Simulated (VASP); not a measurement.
Nb2SnC:

```xyz
8
Lattice="3.2832 0.0000 0.0000 -1.6416 2.8433 0.0000 0.0000 0.0000 13.7686" Properties=species:S:1:pos:R:3 pbc="T T T"
Sn    1.6416    0.9478    3.4422
Sn    0.0000    1.8956   10.3265
Nb    1.6416    0.9478   12.6215
Nb    1.6416    0.9478    8.0314
Nb    0.0000    1.8956    5.7372
Nb    0.0000    1.8956    1.1471
C     0.0000    0.0000    6.8843
C     0.0000    0.0000    0.0000
```

The cell comes from a database or a generator and needn't be the stable form of this composition.

| Quantity | Value |
| --- | --- |
| Program | VASP 6.6.1 |
| Task | single point |
| Functional | PBE |
| Potentials or basis | VASP PAW PBE potentials, release 64 (Sn_d, Nb_sv, C) |
| Cutoff | 520 eV |
| k mesh | 9 × 9 × 2 |
| Occupations | fermi-dirac, width 0.05 eV |
| Spin | no spin polarisation |

On this cell: pressure -1.2 GPa; largest force 0.423 eV/Å; band gap on the k mesh none (metal or under the smearing width).

The same run follows on a disturbed copy (atoms moved at random, drawn with an rms of 0.05 Å):

```
CELL_PARAMETERS angstrom
3.28321 0.00000 0.00000
-1.64160 2.84334 0.00000
0.00000 0.00000 13.76861
ATOMIC_POSITIONS crystal
Sn 0.65412 0.32049 0.24986
Sn 0.31998 0.65756 0.74770
Nb 0.67231 0.33926 0.91650
Nb 0.68123 0.34549 0.58545
Nb 0.34212 0.66827 0.41734
Nb 0.34995 0.67488 0.08764
C 0.98801 0.98070 0.49944
C 0.99195 0.99694 0.99757
```

Problem. What changes?

Solution. The energy (extrapolated to zero smearing) moves by +22.5 meV/atom; pressure -1.7 GPa; largest force 1.513 eV/Å; band gap on the k mesh none (metal or under the smearing width).

Forces on the atoms (eV/Å):
```
Sn   0.111  0.123  0.346
Sn   0.138  0.112  0.508
Nb  -0.219 -0.210  0.348
Nb  -0.307 -0.748 -0.895
Nb  -0.303 -0.430  0.245
Nb  -0.485 -0.288 -1.404
C    0.469  1.076  0.234
C    0.595  0.365  0.616
```

Stress tensor (GPa, compression positive):
```
-2.43  0.03 -0.10
 0.03 -2.27 -0.29
-0.10 -0.29 -0.44
```

Time and hardware: of two timed runs behind this (PBE single point; inputs of 8 atoms), the shorter needed 1.9 min of wall time and the longer 8.3 min, on one MPI rank of Intel Xeon Platinum 8488C (Sapphire Rapids). Launch command: `mpirun -np 1 vasp_std > vasp.out`. The hosts were shared with other jobs.
